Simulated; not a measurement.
# Si2W: the effect of functional

Crystal: Si2W.

```xyz
3
Lattice="-1.5852 1.5852 3.8620 1.5852 -1.5852 3.8620 1.5852 1.5852 -3.8620" Properties=species:S:1:pos:R:3 pbc="T T T"
W     0.0000    0.0000    0.0000
Si    0.0000    0.0000    5.1388
Si    0.0000    0.0000    2.5852
```

The cell isn't the ideal one: volume scaled by 0.96.

Alike in all runs:

* Program: an electronic-structure code
* Task: single point
* Potentials or basis: all-electron LAPW, scalar-relativistic
* Basis error allowed: 0.002 eV/atom
* k mesh: 12 × 12 × 12
* Occupations: fermi-dirac, width 0.05 eV
* Spin: no spin polarisation

```csv
functional,cutoff,pressure (GPa),largest force (eV/Å)
LDA,227 eV (chosen from the basis error),3.9,0.06
PBEsol,226 eV (chosen from the basis error),8.1,0.13
r2SCAN,226 eV (chosen from the basis error),?,?
```

Question: What does the run with functional r2SCAN give?

Answer: Pressure 9.1 GPa; largest force 0.10 eV/Å.

Wall time of the runs with 3 atoms in the input: LDA single point, 7.4 s; PBEsol single point, 7.8 s; r2SCAN single point, 8.2 s. They ran on 2 threads of AMD EPYC 9R45 (Zen 5). This isn't a like-for-like benchmark. The hosts were shared, so the times are rough. The program was a development build.
